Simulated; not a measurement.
## Single run: BeF2

input.yaml:

```yaml
crystal:
  lattice:
    - [4.698872, 0.0, 0.0]
    - [-2.349436, 4.069346, 0.0]
    - [0.0, 0.0, 5.197025]
  atoms:
    - { symbol: Be, position: [0.47, 0.0, 0.3333] }
    - { symbol: Be, position: [0.0, 0.47, 0.66663] }
    - { symbol: Be, position: [0.53, 0.53, 0.99997] }
    - { symbol: F, position: [0.419, 0.269, 0.213] }
    - { symbol: F, position: [0.731, 0.15, 0.54633] }
    - { symbol: F, position: [0.85, 0.581, 0.87967] }
    - { symbol: F, position: [0.269, 0.419, 0.787] }
    - { symbol: F, position: [0.15, 0.731, 0.45367] }
    - { symbol: F, position: [0.581, 0.85, 0.12033] }
  symmetry: { tolerance: 0.0003 }
kpoints:
  mp_grid: { grid: [8, 8, 6], shift: [0, 0, 0] }
magnetization:
  spin_polarized: false
scf:
  occupations: { method: gaussian, width: 0.05 }
  n_extra_bands: 8
hamiltonian:
  pseudopotentials: { kind: paw }
  xc: pbe
basis:
  ecutwfc: 420
output:
  forces: true
  stress: true
  eigenvalues: true
```

Launch command:

```bash
dft run input.yaml --threads 1 --pin off --max-ram 2560MiB --backend cpu --events-out ev --progress --plain --runs-dir out
```

Origin of the cell: a database entry, scaled a little.

Output (shortened):

```
Warning: the atoms were moved onto the symmetric positions of the space group found under crystal.symmetry.tolerance 3.0e-4 (fractional; no operation is sought that the atoms, as they stand i […]
scf.n_extra_bands = 8 over 24 filled bands (N_el = 48.0): the run solves 32 bands
Pseudopotentials: kind: paw
Pseudopotential: Be, paw, valence charge 2, recommended cutoff 420 eV (normal), Be.paw
Pseudopotential: F, paw, valence charge 7, recommended cutoff 420 eV (normal), F.paw
Functional definition: PBE
  exchange = pbe_x(kappa = kappa, mu = beta*pi^2/3)
  correlation = pbe_c(beta = beta)
Crystal: 9 atoms, lattice volume = 99.374 Å³
Basis set: ecut = 420 eV, 1943 PW (Γ), exchange–correlation on 64×64×72 points (8 copies of the dense FFT grid, shifted against one another)
Bands: 32, of which v1, the nominal top of the filled ones, is band 24 counted from 1 (23 counted from 0)
Symmetry: 6 space group operations
[… 6 lines left out …]
Initial density: superposition of atomic densities (neutral atoms: chi_scale 0, normalization atom), corrected by the library's trained network
Functional: x = pbe(κ = 0.804, μ = 0.219515), c = pbe(β = 0.066725)
SCF iter   1: F=—  HF=-5141.009792 eV  Δρ=8.14e-4  dr2=1.62e-4  defer=17
SCF iter   2: F=—  HF=-5141.011497 eV  Δρ=6.24e-4  dr2=1.77e-4  defer=75
SCF iter   3: F=—  HF=-5141.011640 eV  Δρ=3.02e-4  dr2=4.02e-5  defer=75
SCF iter   4: F=—  HF=-5141.011601 eV  Δρ=7.87e-5  dr2=2.55e-6  defer=75
SCF iter   5: F=-5141.011601 eV  HF=-5141.011601 eV  Δρ=1.52e-5  dr2=9.54e-8  defer=75
SCF iter   6: F=-5141.011601 eV  HF=-5141.011601 eV  Δρ=1.23e-6  dr2=1.35e-9
SCF 1 converged in 6 iterations: F = -5141.011601 eV  dr2 = 1.35e-9
SCF converged after 6 iterations
Free energy (F): -5141.011601 eV
Harris-Foulkes:  -5141.011601 eV  (|F-HF|=1.82e-9)
Internal energy: -5141.011601 eV  (E = F + TS)
E sigma→0 (E₀):  -5141.011601 eV
Fermi energy:    2.828365 eV
--- Per-component energies (eV) ---
  E_band       = -385.242651
  E_kinetic    = 1310.143786
  E_local      = -4174.915080  (includes V_loc(G=0)·N_el)
  E_nonlocal   = 456.449217
  E_hartree    = 1551.939195
  E_xc         = -537.527896
  E_vxc        = -675.158889  (∫ρ·V_xc dr)
  E_paw        = -1386.111063  (= ΣΔE_a)
  E_vpaw       = -405.653649  (= ΣTr[D̂ρ^β])
  E_aug_tail   = 0.012614  (compensation charges beyond the density's cutoff)
  E_ewald      = -2361.002374
  E_smearing   = -0.000000  (= −TS)
  Σ components = -5141.011601   (vs F -5141.011601, Δ=0.00e0)
--- Forces (eV/Å), atoms counted from 1 ---
  atom   1  Be     0.017764    -0.000000     0.000000
  atom   2  Be    -0.008882     0.015384    -0.000000
  atom   3  Be    -0.008882    -0.015384     0.000000
  atom   4  F     -0.332371    -0.037390     0.142023
  atom   5  F      0.198567    -0.269147     0.142023
  atom   6  F      0.133805     0.306537     0.142023
  atom   7  F      0.133805    -0.306537    -0.142023
  atom   8  F     -0.332371     0.037390    -0.142023
  atom   9  F      0.198567     0.269147    -0.142023
  max |Σ_I F_I| component: 5.55e-17 eV/Å
--- Stress (GPa, compression-positive) ---
        6.130678       0.000000       0.000000
        0.000000       6.130678       0.000000
        0.000000       0.000000       5.636170
  P = ⅓ Tr σ = 5.9658 GPa (59.658 kbar)
```

It ran for 5.7 s on 1 thread of Intel(R) Xeon(R) 6975P-C (Granite Rapids), with other jobs on the host, peak memory 0.42 GiB, from the program's own first density.
